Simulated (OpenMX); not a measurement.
# HgS (Fm-3m) in OpenMX: phonons with PBE

Aim: the phonons of HgS with PBE.

All numbers are computed with OpenMX 3.8.5; they aren't measurements. Logs are shortened: lines on timing, memory, paths and dates and some standing lists are left out, and cuts for length are marked.

### 1 The crystal as given

It takes space group Fm-3m (No. 225, cubic). The conventional cell has a = 5.582 Å, b = 5.582 Å, c = 5.582 Å, α = 90.00°, β = 90.00°, γ = 90.00°. Around Hg (site symmetry m-3m) lie 6 S at 2.79 Å. S (site symmetry m-3m) is surrounded by 6 Hg at 2.79 Å.

Measurements of this composition are mostly on another form, of space group No. 152.

### 2 Phonons, PBE

Potentials or basis: OpenMX 2013 PBE set, Hg8.0-s3p2d2, S7.0-s2p2d1, grid cutoff 700 Ry.

This step only gathers the single runs of the series.

Results:

```
Highest phonon frequency at Γ, LO-TO splitting left out : 134 cm⁻¹
```

Phonon frequencies in cm⁻¹ (negative: imaginary):
| q point | frequencies |
| --- | --- |
| (0.000, 0.000, 0.000) | 0 0 0 134 134 134 |

Caveat: cell and atoms weren't relaxed in this basis first, which shifts the frequencies.
